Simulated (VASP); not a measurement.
The system is MnNi3.

```
CELL_PARAMETERS angstrom
3.59300 0.00000 0.00000
0.00000 3.59300 0.00000
0.00000 0.00000 3.59300
ATOMIC_POSITIONS crystal
Ni 0.50000 0.50000 0.00000
Ni 0.50000 0.00000 0.50000
Ni 0.00000 0.50000 0.50000
Mn 0.00000 0.00000 0.00000
```

```yaml
Program: VASP 6.6.1
Task: single point
Functional: PBE
Potentials_or_basis: VASP PAW PBE potentials, release 64 (Ni, Mn_pv)
Cutoff: 520 eV
k_mesh: 7 × 7 × 7
Occupations: fermi-dirac, width 0.05 eV
Spin: collinear spin, ferromagnetic start
Starting_moments: "[1.0, 1.0, 1.0, 4.0] μB"
```

On this cell: pressure -3.8 GPa; largest force zero by symmetry; net moment 4.88 μB per cell; site moments Ni +0.53; Mn +3.29 μB; band gap on the k mesh none (metal or under the smearing width).

The same run follows on a disturbed copy (atoms moved at random, drawn with an rms of 0.05 Å):

```
Ni Mn
1.0
     3.59300    0.00000    0.00000
     0.00000    3.59300    0.00000
     0.00000    0.00000    3.59300
Ni Mn
3 1
Direct
  0.50249 0.50054 0.00324
  0.49944 0.01137 0.49249
  0.98924 0.50058 0.49619
  0.99879 0.00126 0.00342
```

Question: What changes?

Answer: The energy (extrapolated to zero smearing) moves by +5.6 meV/atom; pressure -3.5 GPa; largest force 0.467 eV/Å; net moment 4.89 μB per cell; site moments Ni +0.53; Mn +3.29 μB; band gap on the k mesh none (metal or under the smearing width).

Forces in eV/Å, atoms in the order of the input:
```
Ni  -0.244  0.161 -0.249
Ni  -0.144 -0.315  0.313
Ni   0.339  0.160  0.191
Mn   0.048 -0.006 -0.255
```

Stress tensor (GPa, compression positive):
```
-3.48  0.12  0.10
 0.12 -3.50 -0.12
 0.10 -0.12 -3.49
```

Cost: of two timed runs behind this (PBE single point; inputs of 4 atoms), the shorter took 70 s of wall time and the longer 9.1 min, on one MPI rank of Intel Xeon Platinum 8259CL (Skylake/Cascade Lake). Launch command: `mpirun -np 1 vasp_std > vasp.out`. The hosts were shared with other jobs, which can slow a run.
